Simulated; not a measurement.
Input and command of a calculation (plane waves; scalar-relativistic PAW potentials unless the input names others):

```yaml
crystal:
  lattice:
    - [0.0, 2.232343131, 2.232343131]
    - [2.232343131, 0.0, 2.232343131]
    - [2.232343131, 2.232343131, 0.0]
  atoms:
    - { symbol: Li, position: [0.0, 0.0, 0.0], spin: -1.0 }
    - { symbol: Cl, position: [0.5, 0.5, 0.5], spin: -4.0 }
basis:
  ecutwfc: 420
kpoints:
  mp_grid: { grid: [8, 8, 8] }
hamiltonian:
  xc: pbesol
scf:
  occupations: { method: fixed }
output:
  forces: true
  eigenvalues: true
  stress: true
magnetization:
  spin_polarized: true
```

```bash
dft run input.yaml --threads 1 --pin off --max-ram 1228MiB --backend cpu --events-out ev --progress --plain --runs-dir out
```

Abridged log:
```
Error: inconsistent input (scf.occupations.method, magnetization): a σ = 0 step fill (method: fixed, or a smearing width below the step floor) with no hard lock on the total moment puts the same N_el/2 bands in each spin channel, which gives a total moment of zero, but the starting moments sum to -5.0000 μB; make the starting moments (crystal.atoms[].spin / magnetization.per_species / magnetization.initial_magnetization) sum to zero, or set magnetization.spin_locking.lock_magnetization: hard with an even integer magnetization.initial_magnetization, or use a smearing method with a finite width, ...
```

Apart from outputs, empty bands and the relaxation, which only the reference makes, the input differs from a reference run on usual settings in magnetization: not typed → {"spin_polarized": true} (random starting moments). The reference, at the same geometry, ended its own course with pressure 30.00 GPa, largest force 0.000 eV/Å, gap on the mesh 6.81 eV. The program refused this input.